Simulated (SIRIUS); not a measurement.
Runs of SIRIUS 7.12.0 on Ga2O3. The typed cell holds 10 atoms: a = 5.194 Å, b = 5.408 Å, c = 5.506 Å, α = 56.08°, β = 53.68°, γ = 54.68°. 

```tsv
potentials or basis	cell	k mesh	cutoff (eV)	radial cutoff for the potentials' integrals	mesh quality	gap on the mesh (eV)	pressure (GPa)	largest force (eV/Å)
PseudoDojo 0.5 PBE standard (scalar relativistic)	as given	3 × 3 × 3	1152	6.5 bohr	coarse	2.79	11.7	0.97
PseudoDojo 0.4.1 PBE standard (scalar relativistic)	as given	3 × 3 × 3	1152	6.5 bohr	coarse	2.79	11.7	0.97
PseudoDojo 0.4.1 PBE standard (scalar relativistic)	atoms moved at random, drawn with an rms of 0.05 Å	7 × 7 × 6	1152	6.5 bohr	not flagged	2.67	12.9	2.24
PseudoDojo 0.4 PBE stringent (scalar relativistic)	as given	3 × 3 × 3	1558	6.5 bohr	coarse	2.79	(c)	0.96
SPMS 1.0 PBE (norm-conserving)	as given	3 × 3 × 3	1152	6.5 bohr	coarse	2.79	12.1	(a)
SSSP 1.3.0 PBE efficiency	as given	3 × 3 × 3	960	-	coarse	2.75	11.8	0.99
GBRV 1.5 PBE (ultrasoft)	as given	3 × 3 × 3	557	-	coarse	(b)	12.2	0.99
JTH 2.0 PBE (PAW)	as given	3 × 3 × 3	611	-	coarse	2.74	12.3	0.97
```

Alike in all rows: task single point; level PBE; no spin polarisation; smearing fermi-dirac 0.05 eV.

Q: Estimate the missing entries.

A: (a) 0.98; (b) 2.78; (c) 11.2.

Caveats: some runs use coarse meshes; an odd mesh through Γ misses points on the zone boundary, where band edges often lie.

A k mesh can miss the band edges, and the runs leave out spin-orbit coupling on Ga.

The runs don't all hold the same shells in valence.

Run times: 8 timed runs behind this (PBE single point; inputs of 10 atoms) took 64 s to 19 min of wall time each (median 1.7 min), on 4 threads of AMD EPYC 9R14 (Zen 4) or Intel Xeon Platinum 8259CL (Skylake/Cascade Lake). The hosts were shared with other jobs, which can slow a run.
